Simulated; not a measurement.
# SiO2: how settings move the results

Aim, for SiO2: sweep the k-point mesh.

Program: an electronic-structure code. Level of theory: DFT PBE, scalar-relativistic, plane waves, PAW. These are calculated values, not measurements.

1 further run of the same task is left out (set aside as unsound or not needed).

## Step 1: The starting structure

Symmetry: R32, No. 155, trigonal system. Conventional cell: a = 7.951 Å, b = 7.951 Å, c = 7.850 Å, α = 90.00°, β = 90.00°, γ = 120.00°. Si (site symmetry 2) has 4 O at 1.61 to 1.62 Å as nearest neighbours. O (site symmetry 2) has 2 Si at 1.62 Å as nearest neighbours. O (site symmetry 2) is surrounded by 2 Si at 1.61 Å.

Structure file:

```cif
data_structure
_symmetry_space_group_name_H-M 'R32:H'
_symmetry_Int_Tables_number 155
_cell_length_a 7.9511
_cell_length_b 7.9511
_cell_length_c 7.8496
_cell_angle_alpha 90.000
_cell_angle_beta 90.000
_cell_angle_gamma 120.000
_cell_volume 429.77
loop_
_atom_site_label
_atom_site_type_symbol
_atom_site_symmetry_multiplicity
_atom_site_Wyckoff_symbol
_atom_site_fract_x
_atom_site_fract_y
_atom_site_fract_z
_atom_site_occupancy
Si1 Si 9 e 0.21567 0.00000 0.50000 1
O1 O 9 e 0.80949 0.00000 0.50000 1
O2 O 9 d 0.66667 0.66685 0.33333 1
```

Source of the structure: the Materials Project (structure only). It is taken as it stands there.

## Step 2: The base run, which the others are set against

The input, input.yaml:

```yaml
crystal:
  lattice:
    - [3.9755720963, 2.29529762, 2.6165425814]
    - [-3.9755720963, 2.29529762, 2.6165425814]
    - [0.0, -4.59059524, 2.6165425814]
  atoms:
    - { symbol: Si, position: [0.71567092, 0.28432908, 0.5] }
    - { symbol: Si, position: [0.5, 0.71567092, 0.28432908] }
    - { symbol: Si, position: [0.28432908, 0.5, 0.71567092] }
    - { symbol: O, position: [0.30948823, 0.69051177, 0.5] }
    - { symbol: O, position: [0.5, 0.30948823, 0.69051177] }
    - { symbol: O, position: [0.69051177, 0.5, 0.30948823] }
    - { symbol: O, position: [0.0, 0.33351834, 0.66648167] }
    - { symbol: O, position: [0.66648167, 0.0, 0.33351834] }
    - { symbol: O, position: [0.33351834, 0.66648167, 0.0] }
basis:
  ecutwfc: 420
kpoints:
  mp_grid: { grid: [6, 6, 6] }
hamiltonian:
  xc: pbe
scf:
  occupations: { method: gaussian, width: 0.02 }
output:
  forces: true
  stress: true
  eigenvalues: true
  populations: true
  write_density: true
  write_potential: true
  elf: true
  volumetric_format: npy
```

Its results, from an earlier run: -591.3349 eV/atom at zero smearing, pressure 4.06 GPa, largest force 0.421 eV/Å, gap on the mesh 5.72 eV, in 7 SCF cycles and 14 s.

## Step 3: K-point mesh set to 1×1×1

input.yaml, as its differences from that of step 2:

```diff
@@ -12,5 +12,5 @@
     - { symbol: O, position: [0.69051177, 0.5, 0.30948823] }
-    - { symbol: O, position: [0.0, 0.33351834, 0.66648167] }
-    - { symbol: O, position: [0.66648167, 0.0, 0.33351834] }
-    - { symbol: O, position: [0.33351834, 0.66648167, 0.0] }
+    - { symbol: O, position: [0.0, 0.333518335, 0.666481665] }
+    - { symbol: O, position: [0.666481665, 0.0, 0.333518335] }
+    - { symbol: O, position: [0.333518335, 0.666481665, 0.0] }
 basis:
@@ -18,3 +18,3 @@
 kpoints:
-  mp_grid: { grid: [6, 6, 6] }
+  mp_grid: { grid: [1, 1, 1] }
 hamiltonian:
@@ -27,6 +27 @@
   eigenvalues: true
-  populations: true
-  write_density: true
-  write_potential: true
-  elf: true
-  volumetric_format: npy
```

Launch:

```
$ dft run input.yaml --threads 2 --pin off --max-ram 5120MiB --backend cpu --events-out ev --progress --plain --runs-dir out
```

The program printed (excerpt; [...] marks lines left out):

```text
Warning: RAYON_NUM_THREADS=2 ignored (pool sized by the plan → 2); use --threads N
[...]
Pseudopotentials: kind: paw
Pseudopotential: Si, paw, valence charge 4, recommended cutoff 420 eV (normal), Si.paw
Pseudopotential: O, paw, valence charge 6, recommended cutoff 420 eV (normal), O.paw
Functional definition: PBE
[...]
Crystal: 9 atoms, lattice volume = 143.258 Å³
Basis set: ecut = 420 eV, 2799 PW (Γ), exchange–correlation on 72×72×72 points (8 copies of the dense FFT grid, shifted against one another)
Bands: 33, of which v1, the nominal top of the filled ones, is band 24 counted from 1 (23 counted from 0)
Symmetry: 6 space group operations
Space group: R32 (ITA 155), of the structure as read, at distance tolerance 5.2e-5 Å
k-points: 1
[...]
SCF iter   1: F=—  HF=-5320.379532 eV  |F-HF|=—  |Δ(HF+E_count)|=         —  Δρ=8.47e-3  dr2=5.76e-2  ethr=1.77e-3  ⟨swp⟩=8.0  Hψ=185  notcnv=0
[...]
SCF iter   7: F=-5320.369032 eV  HF=-5320.369032 eV  |F-HF|=1.20e-8  |Δ(HF+E_count)|=   3.35e-7  Δρ=4.06e-6  dr2=2.66e-8  ethr=2.08e-10  ⟨swp⟩=6.0  Hψ=135  notcnv=0
[...]
SCF converged after 7 iterations
Free energy (F): -5320.369032 eV
[...]
E sigma→0 (E₀):  -5320.369032 eV
Fermi energy:    3.275630 eV
[...]
--- Forces (eV/Å), atoms counted from 1 ---
  atom   1  Si     0.06956740    -0.00000000     0.00000000
  atom   2  Si    -0.03478370     0.06024714    -0.00000000
  atom   3  Si    -0.03478370    -0.06024714    -0.00000000
  atom   4  O     -0.37941080     0.00000000     0.00000000
  atom   5  O      0.18970540    -0.32857939    -0.00000000
  atom   6  O      0.18970540     0.32857939     0.00000000
  atom   7  O     -0.13133844     0.22748486     0.00000000
  atom   8  O     -0.13133844    -0.22748486     0.00000000
[...]
--- Stress (GPa, compression-positive) ---
        4.809655      -0.000000       0.000000
       -0.000000       4.809655      -0.000000
        0.000000       0.000000       3.624340
  P = ⅓ Tr σ = 4.4145 GPa (44.145 kbar)
--- Band table (eV) ---
[...]
```

Run time: 1 s. Hardware: 2 threads of Intel Xeon Platinum 8259CL at 2.50GHz (Skylake/Cascade Lake), shared host; peak memory 0.35 GiB.

Read-out: -591.1521 eV/atom at zero smearing, pressure 4.41 GPa, largest force 0.379 eV/Å and a gap of 5.61 eV on the mesh.

## Step 4: K-point mesh set to 3×3×3

input.yaml, as its differences from that of step 3:

```diff
@@ -18,3 +18,3 @@
 kpoints:
-  mp_grid: { grid: [1, 1, 1] }
+  mp_grid: { grid: [3, 3, 3] }
 hamiltonian:
```

Launch:

```
$ dft run input.yaml --threads 2 --pin off --max-ram 5120MiB --backend cpu --events-out ev --progress --plain --runs-dir out
```

The program printed (excerpt; [...] marks lines left out):

```text
Warning: RAYON_NUM_THREADS=2 ignored (pool sized by the plan → 2); use --threads N
[...]
[... 4 set-up lines as earlier in the session ...]
[...]
Crystal: 9 atoms, lattice volume = 143.258 Å³
Basis set: ecut = 420 eV, 2799 PW (Γ), exchange–correlation on 72×72×72 points (8 copies of the dense FFT grid, shifted against one another)
Bands: 33, of which v1, the nominal top of the filled ones, is band 24 counted from 1 (23 counted from 0)
[... 2 set-up lines as earlier in the session ...]
k-points: 6 of 27 (time reversal used)
[...]
SCF iter   7: F=-5322.013224 eV  HF=-5322.013224 eV  |F-HF|=1.26e-8  |Δ(HF+E_count)|=   1.11e-7  Δρ=2.44e-6  dr2=1.23e-8  ethr=2.08e-10  ⟨swp⟩=9.3  Hψ=839  notcnv=0
[...]
SCF converged after 7 iterations
Free energy (F): -5322.013224 eV
[...]
E sigma→0 (E₀):  -5322.013224 eV
Fermi energy:    3.185769 eV
[...]
--- Forces (eV/Å), atoms counted from 1 ---
  atom   1  Si    -0.16569142     0.00000000     0.00000000
  atom   2  Si     0.08284571    -0.14349298     0.00000000
  atom   3  Si     0.08284571     0.14349298     0.00000000
  atom   4  O     -0.42100899     0.00000000     0.00000000
  atom   5  O      0.21050450    -0.36460448    -0.00000000
  atom   6  O      0.21050450     0.36460448     0.00000000
  atom   7  O      0.15499006    -0.26845066     0.00000000
  atom   8  O      0.15499006     0.26845066     0.00000000
[...]
--- Stress (GPa, compression-positive) ---
        3.986975      -0.000000      -0.000000
       -0.000000       3.986975       0.000000
       -0.000000       0.000000       4.214573
  P = ⅓ Tr σ = 4.0628 GPa (40.628 kbar)
--- Band table (eV; the first three rows and the last of 6) ---
[...]
```

Wall time 2.5 s (2 threads of Intel Xeon Platinum 8259CL at 2.50GHz (Skylake/Cascade Lake), shared host); peak memory 0.39 GiB.

This run gives -591.3348 eV/atom at zero smearing, pressure 4.06 GPa, largest force 0.421 eV/Å and a gap of 5.73 eV on the mesh.

## Step 5: Summary: the k-point mesh

ΔE: energy per atom at zero smearing, less that of the run at 6×6×6. Pressure is positive in compression.

| mesh | ΔE (meV/atom) | pressure (GPa) | largest change of a force component (eV/Å) | gap on the mesh (eV) | irreducible points | SCF cycles | CPU time |
| --- | --- | --- | --- | --- | --- | --- | --- |
| 1×1×1 | 183 | 4.41 | 0.574 | 5.609 | 1 | 7 | 1.6 s |
| 3×3×3 | 0.06 | 4.06 | 0.001 | 5.728 | 6 | 7 | 4.4 s |
| 6×6×6 | 0.00 | 4.06 | 0.000 | 5.719 | 32 | 7 | 26 s |

Times: CPU seconds on a shared machine, a rough guide.

## Step 6: Results

```
                                            quantity         value
k-point mesh: within 10 and 1 meV/atom of 6×6×6 from  3×3×3; 3×3×3
```

In the sweep of the k-point mesh, 3×3×3 already comes within 1 meV/atom of the reference, and so do all later runs, at about 0.17 of the reference's time. The reference is only the best run made, not a proven limit. A mesh shows the true gap only if it holds both band edges, so the gap need not fall steadily as the mesh grows. The energy moves one way along this series. Forces stay within 0.01 eV/Å of the reference from 3×3×3 on. The listed cell is far from this method's equilibrium (4.1 GPa, forces up to 0.42 eV/Å), so its values are not those of the relaxed crystal.
